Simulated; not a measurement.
Runs of the program on BaF2 (Frankdicksonite). Symmetry: Fm-3m, No. 225, cubic system. Conventional cell: a = 6.200 Å, b = 6.200 Å, c = 6.200 Å, α = 90.00°, β = 90.00°, γ = 90.00°. Ba (site symmetry m-3m) has 8 F at 2.68 Å as nearest neighbours. F (site symmetry -43m) is surrounded by 4 Ba at 2.68 Å.

| potentials or basis | cutoff (eV) | gap on the mesh (eV) | pressure (GPa) | relaxed volume (Å³/atom) |
| --- | --- | --- | --- | --- |
| built-in PAW earlier set | 1300 | 6.72 | 0.0 | 20.32 |
| built-in PAW | 420 | 6.73 | 0.0 | (b) |
| SPMS NC | 1007 | 6.77 | 0.0 | 20.23 |
| PseudoDojo standard (PBE files) | 1143 | 6.76 | 0.0 | 20.24 |
| JTH PAW | 1500 | 6.61 | 0.0 | (a) |
| NC | 1320 | 6.72 | 0.0 | 20.32 |
| PseudoDojo stringent (PBE files) | 1143 | 6.76 | 0.0 | 20.24 |
| built-in PAW earlier set | 1050 | 6.72 | 0.0 | 20.32 |

Alike in all rows: task relaxation of cell and atoms; level PBE; no spin polarisation; cell relaxed; k mesh 8 × 8 × 8; smearing fermi-dirac 0.05 eV.

Problem. Fill in the values left out.

Solution. (a) 20.64; (b) 20.31.

Caveats: the plane-wave basis is chosen anew once the cell has moved, so the energies of steps on either side of that aren't comparable; spin-orbit coupling is left out, which moves the levels of the heavy elements; this barium file gives pressures and gaps apart from those of other sets (some runs).

A k mesh can miss the band edges, and the runs leave out spin-orbit coupling on Ba.

Cost: 8 timed runs behind this (PBE cell relaxation; inputs of 3 atoms) took 5.7 to 21 s of wall time each (median 14 s), on 2 threads of Arm Neoverse V2. Launch command: `dft run input.yaml --threads 2 --pin off --max-ram 5632MiB --backend cpu --events-out ev --progress --plain --runs-dir out`. The hosts were shared with other jobs. The program was a development build.
